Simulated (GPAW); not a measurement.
# GaAs (P6_3mc) in GPAW: convergence with basis set

Aim: find how far basis set must go before the results for GaAs settle, at PBE. This setting moves, with any that are tied to it; all else stays.

Everything below comes from runs of GPAW 26.7.0. Logs are shortened: lines on timing, memory, paths and dates and some standing lists are left out, and cuts for length are marked. The log counts tension as positive stress, the text compression.

**1. Starting point**

It takes space group P6_3mc (No. 186, hexagonal). The conventional cell has a = 3.994 Å, b = 3.994 Å, c = 6.586 Å, α = 90.00°, β = 90.00°, γ = 120.00°. Around As (site symmetry 3m) lie 4 Ga at 2.45 to 2.46 Å. Ga (site symmetry 3m) has 4 As at 2.45 to 2.46 Å as nearest neighbours.

Measurements of this composition are mostly on another form, of space group No. 216.

**2. With basis set lcao:sz(dzp)**

Contents of run.py:

```python
from ase.dft.bandgap import bandgap
from ase.io import read, write
from gpaw import GPAW

atoms = read('GaAs.xyz')

calc = GPAW(mode='lcao',
            h=0.16,
            basis='sz(dzp)',
            xc='PBE',
            kpts={'size': (6, 6, 3), 'gamma': True},
            occupations={'name': 'fermi-dirac', 'width': 0.05},
            convergence={'density': 1e-05, 'energy': 1e-05},
            maxiter=100,
            txt='gpaw.txt')
atoms.calc = calc
energy = atoms.get_potential_energy()
forces = atoms.get_forces()
calc.write('gs.gpw')
write('result.traj', atoms)
print(f'Energy: {energy:.6f} eV')
print('Forces (eV/A):')
print(forces.round(4))
print('Fermi level:', round(calc.get_fermi_level(), 4), 'eV')
print(f'Gap: {bandgap(calc)[0]:.4f} eV, direct: {bandgap(calc, direct=True)[0]:.4f} eV')
```

Contents of GaAs.xyz:

```xyz
4
Lattice="3.9935904432 0.0000000000 0.0000000000 -1.9967952216 3.4585507761 0.0000000000 0.0000000000 0.0000000000 6.5861091900" Properties=species:S:1:pos:R:3 pbc="T T T"
As     1.9967952218      1.1528502586      5.7563641512
As    -0.0000000002      2.3057005175      2.4633095562
Ga     1.9967952218      1.1528502586      3.2929498759
Ga    -0.0000000002      2.3057005175      6.5860044709
```

Potentials or basis: GPAW PAW data sets (gpaw-data 1.2.1), lcao:sz(dzp).

Started as:

```console
$ OMP_NUM_THREADS=1 python run.py
```

Run time: 19 s. Hardware: 1 thread of Arm Neoverse V2, shared host; peak memory 0.21 GiB.

Results:

* Free energy: -14.9822 eV
* Largest force: 0.055 eV/Å
* Band gap on the k mesh: 0.44 eV, direct

**3. With basis set lcao:szp(dzp)**

Changes to run.py since step 2:

```diff
@@ -8,3 +8,3 @@
             h=0.16,
-            basis='sz(dzp)',
+            basis='szp(dzp)',
             xc='PBE',
```

GaAs.xyz is that of step 2.

Potentials or basis: GPAW PAW data sets (gpaw-data 1.2.1), lcao:szp(dzp).

Started as:

```console
$ OMP_NUM_THREADS=1 python run.py
```

It took 71 s on 1 thread of Arm Neoverse V2, shared host; peak memory 0.24 GiB.

What came out:

* Free energy: -15.3273 eV
* Largest force: 0.045 eV/Å
* Band gap on the k mesh: 0.48 eV, direct

**4. With basis set lcao:dz(dzp)**

Changes to run.py since step 3:

```diff
@@ -8,3 +8,3 @@
             h=0.16,
-            basis='szp(dzp)',
+            basis='dz(dzp)',
             xc='PBE',
```

GaAs.xyz is that of step 3.

Potentials or basis: GPAW PAW data sets (gpaw-data 1.2.1), lcao:dz(dzp).

Started as:

```console
$ OMP_NUM_THREADS=1 python run.py
```

Wall time 26 s (1 thread of Arm Neoverse V2, shared host); peak memory 0.21 GiB.

What came out:

* Free energy: -15.6730 eV
* Largest force: 0.054 eV/Å
* Band gap on the k mesh: 0.48 eV, direct

**5. With basis set lcao:dzp**

Changes to run.py since step 4:

```diff
@@ -8,3 +8,3 @@
             h=0.16,
-            basis='dz(dzp)',
+            basis='dzp',
             xc='PBE',
```

GaAs.xyz is that of step 4.

Potentials or basis: GPAW PAW data sets (gpaw-data 1.2.1), lcao:dzp.

Started as:

```console
$ OMP_NUM_THREADS=1 python run.py
```

Run time: 85 s. Hardware: 1 thread of Arm Neoverse V2, shared host; peak memory 0.24 GiB.

The run converged. Its results:

| Quantity | Value |
| --- | --- |
| Free energy | -15.9370 eV |
| Largest force | 0.035 eV/Å |
| Band gap on the k mesh | 0.51 eV, direct |

**6. With basis set fd**

Changes to run.py since step 5:

```diff
@@ -6,5 +6,4 @@
 
-calc = GPAW(mode='lcao',
+calc = GPAW(mode='fd',
             h=0.16,
-            basis='dzp',
             xc='PBE',
@@ -12,2 +11,3 @@
             occupations={'name': 'fermi-dirac', 'width': 0.05},
+            nbands=18,
             convergence={'density': 1e-05, 'energy': 1e-05},
```

GaAs.xyz is that of step 5.

Potentials or basis: GPAW PAW data sets (gpaw-data 1.2.1), fd.

Started as:

```console
$ OMP_NUM_THREADS=1 python run.py
```

Wall time 45 s (1 thread of Arm Neoverse V2, shared host); peak memory 0.3 GiB.

The run converged. Its results:

```yaml
Free_energy: -16.3927 eV
Largest_force: 0.029 eV/Å
Band_gap_on_the_k_mesh: 0.54 eV, direct
```

**7. With basis set pw**

Changes to run.py since step 6:

```diff
@@ -2,3 +2,4 @@
 from ase.io import read, write
-from gpaw import GPAW
+from ase.units import GPa
+from gpaw import GPAW, PW
 
@@ -6,4 +7,3 @@
 
-calc = GPAW(mode='fd',
-            h=0.16,
+calc = GPAW(mode=PW(600),
             xc='PBE',
@@ -18,2 +18,3 @@
 forces = atoms.get_forces()
+stress = atoms.get_stress()
 calc.write('gs.gpw')
@@ -23,2 +24,3 @@
 print(forces.round(4))
+print('Stress (GPa):', (stress / GPa).round(3))
 print('Fermi level:', round(calc.get_fermi_level(), 4), 'eV')
```

GaAs.xyz is that of step 6.

Potentials or basis: GPAW PAW data sets (gpaw-data 1.2.1), pw.

Started as:

```console
$ OMP_NUM_THREADS=1 python run.py
```

gpaw.txt:

```text
__  _  _
 | _ |_)|_||  |
 |__||  | ||/\| - 26.7.0

Input parameters:
  mode=PW(ecut=600.0),
  convergence={'density': 1e-05, 'energy': 1e-05},
  kpts=MonkhorstPack(size=(6, 6, 3), gamma=True),
  maxiter=100,
  nbands=18,
  occupations=Occupations(name='fermi-dirac', width=0.05),
  xc=XC(name='PBE')

Diagonalizing LCAO Hamiltonian
Converting LCAO to pw mode

        Ga
            As

            Ga
        As

Atoms  # Å, Bohr magnetons
|   | symbol |         x |        y |        z |    initial magnetic moments |
|---|--------|-----------|----------|----------|-----------------------------|
| 0 |     As |  1.996795 | 1.152850 | 5.756364 | ( 0.0000,  0.0000,  0.0000) |
| 1 |     As | -0.000000 | 2.305701 | 2.463310 | ( 0.0000,  0.0000,  0.0000) |
| 2 |     Ga |  1.996795 | 1.152850 | 3.292950 | ( 0.0000,  0.0000,  0.0000) |
| 3 |     Ga | -0.000000 | 2.305701 | 6.586004 | ( 0.0000,  0.0000,  0.0000) |

Unit cell  # Å
| periodic |         x |        y |        z |  lengths |     angles |
|----------|-----------|----------|----------|----------|------------|
|      yes |  3.993590 | 0.000000 | 0.000000 | 3.993590 |  90.000000 |
|      yes | -1.996795 | 3.458551 | 0.000000 | 3.993590 |  90.000000 |
|      yes |  0.000000 | 0.000000 | 6.586109 | 6.586109 | 120.000000 |

Number of symmetries: 6
Symmetry operations  # r_c * U_cc + t_c -> r_c
|   | kind |            matrix            |
|---|------|------------------------------|
| 0 |  σ   |  1, 1, 0,  0,-1, 0,  0, 0, 1 |
| 1 |  E   |  1, 0, 0,  0, 1, 0,  0, 0, 1 |
| 2 |  C3  |  0, 1, 0, -1,-1, 0,  0, 0, 1 |
| 3 |  σ   |  0,-1, 0, -1, 0, 0,  0, 0, 1 |
| 4 |  σ   | -1, 0, 0,  1, 1, 0,  0, 0, 1 |
| 5 |  C3  | -1,-1, 0,  1, 0, 0,  0, 0, 1 |

BZ-sampling:
  Number of BZ points: 108
  Number of IBZ points: 17

  Monkhorst-Pack size: [6, 6, 3]
  Monkhorst-Pack shift: [0.08333333333333333, 0.08333333333333333, 0.0]

K-points  # in reciprocal-cell coordinates
|     |                                coordinates |     weight |
|-----|--------------------------------------------|------------|
|   0 | (  0.00000000,   0.00000000,   0.00000000) | 0.00925926 |
|   1 | (  0.00000000,   0.00000000,   0.33333333) | 0.01851852 |
|   2 | (  0.16666667,   0.00000000,  -0.33333333) | 0.05555556 |
|   3 | (  0.16666667,   0.00000000,   0.00000000) | 0.05555556 |
|   4 | (  0.16666667,   0.00000000,   0.33333333) | 0.05555556 |
|   5 | (  0.33333333,  -0.16666667,   0.00000000) | 0.05555556 |
|   6 | (  0.33333333,  -0.16666667,   0.33333333) | 0.11111111 |
|   7 | (  0.33333333,   0.00000000,  -0.33333333) | 0.05555556 |
|   8 | (  0.33333333,   0.00000000,   0.00000000) | 0.05555556 |
|   9 | (  0.33333333,   0.00000000,   0.33333333) | 0.05555556 |
| ... |                                            |            |
|  16 | (  0.50000000,   0.50000000,   0.33333333) | 0.05555556 |

Plane wave coefficients: 3051
Cutoff: 600.0 eV

Spin-components: 1 (collinear spins)
Bands:           18
Projectors:      20
Spin-degeneracy: 2
Datatype:        complex128

Parallelization:
  kpt:    1
  domain: 1
  band:   1

Density:
  Valence electrons: 16.0
  Components: 1
  Grid points: [24 24 40]
  Charge: 0.0  # |e|

Potential:
  Grid points: [24 24 40]

species:
  As:
    name:    Arsenic
    Z:       33.0
    valence: 5
    core:    28
    charge:  0.0  # [|e|]
    compensation charges:
      type: gauss
      rc: 0.33  # [Å]
      lmax: 2
    cutoffs:
      filter: 1.87  # [Å]
      core: 2.96  # [Å]
    projectors
    | kind |    occ | energy [eV] | rcut [Å] |
    |------|--------|-------------|----------|
    |   4s |  2.000 |     -14.487 |    1.058 |
    |   4p |  3.000 |      -5.196 |    1.058 |
    |    s |        |      12.725 |    1.058 |
    |    p |        |      22.016 |    1.058 |
    |    d |        |       0.000 |    1.058 |

    Using partial waves for As as LCAO basis

  Ga:
    name:    Gallium
    Z:       31.0
    valence: 3
    core:    28
    charge:  0.0  # [|e|]
    compensation charges:
      type: gauss
      rc: 0.37  # [Å]
      lmax: 2
    cutoffs:
      filter: 2.06  # [Å]
      core: 4.17  # [Å]
    projectors
    | kind |    occ | energy [eV] | rcut [Å] |
    |------|--------|-------------|----------|
    |   4s |  2.000 |      -8.945 |    1.164 |
    |   4p |  1.000 |      -2.580 |    1.164 |
    |    s |        |      18.266 |    1.164 |
    |    p |        |      24.631 |    1.164 |
    |    d |        |       0.000 |    1.164 |

    Using partial waves for Ga as LCAO basis

Reference energy: -228775.290258  # eV

eigensolver:
  PPCG
  Converge bands: occupied
  niter=2

density mixing:
  MSR1-Mixer
  Pratt-step length: 0.05
  Maximum mixing coefficient: 0.75
  Old densities: 10
  SVD Regularization: 0.005
  Good broyden scale: 1.0
  Trust region scale: 1.0
  Backstep threshold: 4.0
  History deletion threshold: 6.0
  Fourier metric: weight=20.0, sigma=0.015

occupation numbers:
  Fermi-Dirac:
    width: 0.0500  # eV

poisson solver:
  ecut: 4800.0  # eV

xc functional:
  name: PBE with 2 nearest neighbor stencil

convergence criteria:
- Maximum integral of absolute [dens]ity change: 1e-05 electrons / valence electron
- Maximum [total energy] change in last 3 cyles: 1e-05 eV / valence electron
- Maximum integral of absolute [eigenst]ate change: 4e-08 eV^2 / valence electron
maximum number of iterations: 100

SCF iterations
|iter     | |      energy | eigst |  dens |
|---------|-|-------------|-------|-------|
|iter:   1| |  -16.587558 | -0.65 |       |
|iter:   2| |  -16.551974 | -2.96 | -0.89 |
|iter:   3| |  -16.399010 | -2.11 | -0.92 |
|iter:   4| |  -16.402628 | -3.76 | -1.52 |
|iter:   5| |  -16.403207 | -4.62 | -2.03 |
|iter:   6| |  -16.403255 | -5.89 | -2.78 |
|iter:   7| |  -16.403257c| -7.25 | -3.52 |
|iter:   8| |  -16.403258c| -8.04c| -4.08 |
|iter:   9| |  -16.403258c| -7.89c| -4.45 |
|iter:  10| |  -16.403258c| -8.66c| -5.30c|

Converged in 10 steps
Energy contributions relative to reference atoms: (reference = -228775.290258)

Energy contributions:
  Kinetic:          51.844690
  Coulomb:         -45.816459
  Zero:              0.039438
  External:          0.000000
  Xc:              -22.470886
  Entropy:          -0.000081
  Spinorbit:         0.000000
  ----------------------------
  Free energy:     -16.403298
  Extrapolated:    -16.403258

dipole moment: (-0.000035, -0.000058, 20.701374)  # |e|*Ang

Fermi level: 5.241
Eigenvalues  # (at kpt = [0.000, 0.000, 0.000])
| band index |      eig [eV] | occ [0-2] |
|------------|---------------|-----------|
|          0 |        -7.801 |     2.000 |
|          1 |        -6.198 |     2.000 |
|          2 |        -1.725 |     2.000 |
|          3 |         3.711 |     2.000 |
|          4 |         3.711 |     2.000 |
|          5 |         4.772 |     2.000 |
[... 8 lines left out ...]
|         14 |        10.378 |     0.000 |
|         15 |        12.286 |     0.000 |
|        ... |               |           |
|         17 |        12.989 |     0.000 |

Gap: 0.534 eV
Transition (v -> c):
  (s=0, k=0, n=7, [0.00, 0.00, 0.00]) -> (s=0, k=0, n=8, [0.00, 0.00, 0.00])
No difference between direct/indirect transitions

Forces  # eV/Ang
|        x |        y |        z |
|----------|----------|----------|
| -0.00000 | -0.00000 | -0.02408 |  # As   0
|  0.00000 |  0.00000 | -0.02417 |  # As   1
| -0.00000 |  0.00000 |  0.02411 |  # Ga   2
|  0.00000 |  0.00000 |  0.02411 |  # Ga   3

Stress tensor  # eV/Ang^3
|         x |         y |         z |
|-----------|-----------|-----------|
| -0.023898 | -0.000000 |  0.000000 |
| -0.000000 | -0.023898 | -0.000000 |
|  0.000000 | -0.000000 | -0.022640 |

# Writing to gs.gpw (mode='')
```

stdout:

```text
Energy: -16.403258 eV
Forces (eV/A):
[[-0.     -0.     -0.0241]
 [ 0.      0.     -0.0242]
 [-0.      0.      0.0241]
 [ 0.      0.      0.0241]]
Stress (GPa): [-3.829 -3.829 -3.627 -0.     0.    -0.   ]
Fermi level: 5.2406 eV
Gap: 0.5344 eV, direct: 0.5344 eV
```

It took 15 s on 1 thread of Arm Neoverse V2, shared host; peak memory 0.18 GiB.

Results:

* Free energy: -16.4033 eV
* Pressure: 3.8 GPa
* Largest force: 0.024 eV/Å
* Band gap on the k mesh: 0.53 eV, direct

**8. Summary**

| basis set | energy less the tightest run, at zero smearing (meV/atom) | largest force (eV/Å) | gap on the mesh (eV) | SCF cycles | CPU time (s) | peak memory (GiB) |
| --- | --- | --- | --- | --- | --- | --- |
| lcao:sz(dzp) | 355.29 | 0.055 | 0.438 | 8 | 19 | 0.21 |
| lcao:szp(dzp) | 269.02 | 0.045 | 0.483 | 8 | 71 | 0.24 |
| lcao:dz(dzp) | 182.58 | 0.054 | 0.481 | 8 | 26 | 0.21 |
| lcao:dzp | 116.58 | 0.035 | 0.512 | 8 | 85 | 0.24 |
| fd | 2.65 | 0.029 | 0.535 | 11 | 45 | 0.3 |
| pw | 0.00 | 0.024 | 0.534 | 10 | 15 | 0.18 |

Against the tightest run, the largest force stays within 0.005 eV/Å from fd on; the gap on the mesh stays within 0.01 eV from fd on. Not settled before the last step: the energy (to 1 meV/atom). The tightest run that finished is the yardstick and may itself not be fully converged.
